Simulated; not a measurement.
## 41K NMR of the central transition in K3SO4F

Cell: a computed structure from the Materials Project (it need not be an observed phase), atoms as given.

Space group I4/mcm (No. 140); a = 7.3900, c = 11.0643 Å.

| site | Wyckoff | site symmetry | x | y | z |
| --- | --- | --- | --- | --- | --- |
| K1 | 8h | m.2m | 0.6930 | 0.1930 | 0.0000 |
| K2 | 4a | 422 | 0.0000 | 0.0000 | 0.7500 |
| S | 4b | -42m | 0.0000 | 0.5000 | 0.2500 |
| O | 16l | ..m | 0.6163 | 0.8837 | 0.1712 |
| F | 4c | 4/m.. | 0.0000 | 0.0000 | 0.5000 |

One atom of each set is listed; the run and its k-mesh use a cell of 18 atoms with edges of 7.61, 7.61, 7.61 Å.

All values are calculated (DFT, LDA, plane waves and PAW, scalar-relativistic, 420 eV cutoff, Γ-centred 5×5×5 k-points, Fermi–Dirac smearing 0.02 eV), not measured.

41K has I = 3/2 and Q = 73.40 mb (Pyykkö 2018); at 16.4 T its Larmor frequency is ν₀ = 17.9 MHz. Only the quadrupole interaction is simulated: positions count from each site's isotropic chemical shift, and J coupling is left out, as are shift anisotropy and dipolar coupling, which fast spinning averages.

Problem. Give C_Q, η, the quadrupolar product P_Q = |C_Q|(1 + η²/3)^½, the second-order isotropic shift and the breadth of the pattern (fast magic-angle spinning) for each K site.

Solution. 

| site | first shell | C_Q (MHz) | η | P_Q (MHz) | δ_QIS (ppm) | breadth (kHz) |
| --- | --- | --- | --- | --- | --- | --- |
| K1 | 2 F at 2.68 Å, 6 O at 2.75–3.02 Å | -3.27 | 0.41 | 3.36 | -883 | 36.6 |
| K2 | 2 F at 2.77 Å, 8 O at 3.09 Å | -2.32 | 0.00 | 2.32 | -420 | 16.1 |

δ_QIS = −(ν_Q²/30ν₀²)[I(I+1) − 3/4](1 + η²/3) × 10⁶ ppm with ν_Q = 3|C_Q|/[2I(2I−1)]; it falls as 1/B₀² in ppm, and the breadth as 1/B₀ in kHz.

The broadest static pattern spans 107 kHz. The table holds for spinning faster than that; slower spinning leaves sidebands.

An axis of threefold or higher order runs through K2, so V_zz lies along it and η is zero.

At this cell the LDA pressure is -5 GPa, so with LDA the cell would shrink if it were relaxed. The largest force is 0.4 eV/Å, so the atoms aren't at the calculated equilibrium and relaxing them would move these values.

Hardware: 1 thread of AMD EPYC 9R45 96-Core Processor (Zen 5) (x86_64; 32 cores open to the job, memory cap 2.5 GiB, no GPU), a shared host with a load of 0.4 a core. Wall time 13 s, CPU time 13 s, peak memory 0.76 GiB.
